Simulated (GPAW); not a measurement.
The system is ScF3.

```xyz
4
Lattice="4.0125 0.0000 0.0000 0.0000 4.0125 0.0000 0.0000 0.0000 4.0125" Properties=species:S:1:pos:R:3 pbc="T T T"
Sc    0.0000    0.0000    0.0000
F     0.0000    0.0000    2.0062
F     0.0000    2.0062    0.0000
F     2.0062    0.0000    0.0000
```

Base run:

```yaml
Program: GPAW 26.7.0
Functional: LDA
Potentials_or_basis: the program's PAW data sets (release 1.2.1) made for this functional
Cutoff: 800 eV
Basis: pw
k_mesh: 7 × 7 × 7
Occupations: fermi-dirac, width 0.05 eV
Spin: no spin polarisation
```

Its results: band gap on the k mesh 6.23 eV, indirect (least direct gap 6.74 eV); pressure -4.8 GPa.

Problem. The run is repeated on the same cell with these changes: functional from LDA to RPBE. What comes out?

Solution. Band gap on the k mesh 6.41 eV, indirect (least direct gap 6.90 eV); pressure 5.5 GPa.

RPBE binds less tightly than LDA, so the same cell stands under more pressure.

Wall times with 4 atoms in the input: LDA band structure, 1.8 min; RPBE band structure, 1.9 min. They ran on one thread of Arm Neoverse V2. Each time covers all that its run computed. The hosts were shared with other jobs, which can slow a run.
